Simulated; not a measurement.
This is a single-point calculation with a plane-wave code on a 2-atom cell of MgTe (I-4m2) from a materials database; the level of theory is HSE06. The cell was relaxed with r2SCAN and then strained (uniaxial +5.48 % along x, other directions held), with the atoms relaxed again with r2SCAN; k points keep the names of the unstrained zone.

input.yaml:
```yaml
crystal:
  lattice:
    - [0.0, 3.2331198836, 3.2331198836]
    - [3.4102948532, 0.0, 3.2331198836]
    - [3.4102948532, 3.2331198836, 0.0]
  atoms:
    - { symbol: Mg, position: [0.0, 0.0, 0.0] }
    - { symbol: Te, position: [0.75, 0.75, 0.75] }
kpoints:
  mp_grid: { grid: [6, 6, 6] }
  band_path:
    path:
      - [0.0, 0.0, 0.0]
      - [-0.5, -0.5, 0.0]
      - [-0.375, -0.375, 0.25]
      - [-0.375, 0.0, 0.375]
      - [0.0, 0.0, 0.5]
      - [-0.5, -0.25, 0.25]
    npoints: 1
hamiltonian:
  xc: hse06
scf:
  occupations: { method: fixed }
  n_extra_bands: 4
output:
  forces: true
  stress: true
  eigenvalues: true
```

Command: `dft run input.yaml --threads 4 --pin off --max-ram 5529MiB --backend cpu --events-out ev --progress --plain --runs-dir out`. Wall time 52 s on 4 threads of Arm Neoverse V1 (shared host); peak host memory 2 GiB.

Task: What does the program print?

Result: What the program printed (shortened):
```
Functional definition: HSE06
Crystal: 2 atoms, lattice volume = 71.296 Å³
Basis set: ecut = 420 eV, 1387 PW (Γ)
Bands: 17, of which v1, the nominal top of the filled ones, is band 13 counted from 1 (12 counted from 0)
Symmetry: 8 space group operations
Space group: I-4m2 (ITA 119)
k-points: 30 of 216 (time reversal used)
Exchange kernel: α = 0.2500, screened, ω = 0.2079 Å⁻¹, Wigner–Seitz truncation, v(0) = 1046.9084 eV·Å³, q-mesh 6×6×6
preconditioner: auto → none  [insulator: Δε(μ)=2.906 eV  ℏωp=12.4 eV]
hybrid outer 1: dexx = +3.378e-3 eV, tail = 6.73e-5 eV
hybrid outer 2: dexx = +1.530e-7 eV, tail = 2.94e-8 eV, Δε = 2.24e-3 eV
Free energy (F): -8910.451954 eV
Fermi energy:    3.326181 eV
--- Stress (GPa, compression-positive) ---
       -2.573906       0.000000       0.000000
        0.000000      -1.486135       0.000000
        0.000000       0.000000      -1.486135
  P = ⅓ Tr σ = -1.8487 GPa (-18.487 kbar)
```
Iteration counts and the last digits belong to this one run.

bands.tsv, columns around the gap (it counts bands from 0):
```tsv
# k_distance	band_8	band_9	band_10	band_11	band_12	band_13	band_14	band_15	band_16
# fermi_ev = 3.326181
# [0, 0, 0] at k_distance = 0.000000
# [-0.5, -0.5, 0] at k_distance = 0.971691
# [-0.375, -0.375, 0.25] at k_distance = 1.306430
# [-0.375, 0, 0.375] at k_distance = 1.881042
# [0, 0, 0.5] at k_distance = 2.471039
# [-0.5, -0.25, 0.25] at k_distance = 3.158128
# levels_relative_to = fermi_ev
0.000	-37.314	-11.000	-0.165	0.000	0.000	2.942	6.229	6.244	6.244
0.972	-37.314	-10.173	-3.101	-1.341	-1.302	3.535	4.128	9.901	10.511
1.306	-37.314	-10.198	-2.872	-1.985	-1.093	4.105	5.763	8.359	8.651
1.881	-37.314	-10.198	-2.872	-1.985	-1.093	4.105	5.763	8.359	8.651
2.471	-37.314	-10.402	-3.332	-0.621	-0.338	3.819	6.164	6.503	8.080
3.158	-37.314	-10.169	-2.781	-1.930	-1.483	5.072	6.051	6.614	6.901
```
In order the rows are Γ, X, U, K, L, W.

With HSE06 the gap is 2.94 eV and direct, at Γ. The gap is the least over the mesh and the extra points. The mean pressure at these positions is -1.8 GPa, compression counted positive. (The program warns that its thresholds are loose for a hybrid's stress.)

The values are computed, spin-unpolarised, and not measurements.

Spin-orbit coupling is left out, which matters wherever the heavy atoms make up the band edges.
